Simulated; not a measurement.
# A point defect in WS₂

The calculation used DFT PBE+D3(BJ), scalar-relativistic, plane waves, PAW. (420 eV cutoff, 2×2×2 k-mesh, Gaussian smearing of 0.01 eV, collinear spin in charge +1 alone)

Host crystal, relaxed:

```yaml
crystal:
  lattice:
    - [3.15972, 0.00000, 0.00000]
    - [-1.57986, 2.73639, 0.00000]
    - [0.00000, 0.00000, 16.93947]
  atoms:
    - { symbol: W, position: [0.33333, 0.66667, 0.00000] }
    - { symbol: S, position: [0.66667, 0.33333, 0.90696] }
    - { symbol: S, position: [0.66667, 0.33333, 0.09304] }
```

Supercell of 48 atoms, rows in host cell vectors: 4 0 0; -4 -4 0; 0 0 -1. Atoms relax at the host's cell, keeping the symmetry that the supercell leaves at the site. The cell is small, so energies carry finite-size errors of tenths of an eV. The host's Kohn–Sham gap is 1.92 eV. Atoms are taken from and returned to the elements' standard states.

Spin-orbit coupling is left out, which matters for the bands and energies of heavy elements.

The defect is an interstitial at (0.000, 0.000, 0.044) of the host cell.

| charge | E_f at the valence band top (eV) | moment (μB) | largest move (Å) | atoms near the site |
| --- | --- | --- | --- | --- |
| 0 | 5.05 | 0.00 | 0.75 | 3 W at 2.02 Å, 6 S at 2.45 Å |

Task: Which element is it? Judge by the nearest distance in charge 0 and covalent radii.
A. Cd
B. C
C. Hg
D. Ge
E. Nb

Result: B. The nearest neighbour is W at 2.02 Å, and the summed covalent radii with W are 2.38 Å for C, 3.06 Å for Cd, 2.82 Å for Ge, 2.94 Å for Hg, 3.26 Å for Nb, so C fits best. Bonds can miss such sums by a tenth of an ångström or more.

Wall time of the runs, where recorded: PBE+D3(BJ) single point (48 atoms), 54 s on 4 threads of Arm Neoverse V1; PBE+D3(BJ) relaxation (2 runs, 49 atoms), 4.8 to 9.5 min each on 4 threads of Arm Neoverse V2. Launch command of the longest: `dft run input.yaml --threads 4 --pin off --max-ram 10240MiB --backend cpu --events-out ev --progress --plain --runs-dir out`. Each time covers all that its run computed. The machines were shared, and the program was a development build.
